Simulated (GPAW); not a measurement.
The system is Zn.

```
Zn
1.0
     2.67000    0.00000    0.00000
    -1.33500    2.31229    0.00000
     0.00000    0.00000    4.96600
Zn
2
Direct
  0.66667 0.33333 0.75000
  0.33333 0.66667 0.25000
```

| Property | Result |
| --- | --- |
| Program | GPAW 26.7.0 |
| Task | relaxation of cell and atoms |
| Functional | PBEsol |
| Potentials or basis | PAW data sets generated in the run's folder for this functional |
| Cutoff | 600 eV |
| Basis | pw |
| k mesh | 8 × 8 × 4 |
| Occupations | fermi-dirac, width 0.05 eV |
| Spin | no spin polarisation |

At the start: pressure -5.7 GPa; volume 15.33 Å³/atom.

Question: Where does the relaxation end?

Answer: Over 10 steps the energy falls by 53.6 meV/atom and the volume is 13.92 Å³/atom (-9.2 %); space group P6_3/mmc (No. 194, to 0.05 Å).

Step by step:
```csv
step,energy change (eV),largest force (eV/Å),pressure (GPa),volume (Å³)
1,0.0000,0.0000,-5.70,30.66
2,-0.0125,0.0000,-5.01,30.30
3,-0.0547,0.0000,2.28,27.63
4,-0.0590,0.0000,0.63,28.07
5,-0.0630,0.0000,-0.02,28.22
6,-0.0753,0.0000,-1.10,28.26
7,-0.1048,0.0001,1.55,27.42
8,-0.1068,0.0000,-0.11,27.87
9,-0.1072,0.0001,-0.14,27.88
10,-0.1072,0.0001,0.02,27.83
```

Final structure:
```cif
data_structure
_symmetry_space_group_name_H-M 'P 1'
_symmetry_Int_Tables_number 1
_cell_length_a 2.6832
_cell_length_b 2.6832
_cell_length_c 4.4640
_cell_angle_alpha 90.000
_cell_angle_beta 90.000
_cell_angle_gamma 120.000
_cell_volume 27.83
loop_
_atom_site_label
_atom_site_type_symbol
_atom_site_fract_x
_atom_site_fract_y
_atom_site_fract_z
_atom_site_occupancy
Zn1 Zn 0.66667 0.33333 0.75000 1
Zn2 Zn 0.33333 0.66667 0.25000 1
```

Caveat: the real-space grid changes only in steps as the cell moves.

The PBEsol cell relaxation behind this (2 atoms in its input) took 3.5 min on one thread of Intel Xeon at 2.5 GHz (Skylake/Cascade Lake). The host was shared with other jobs.
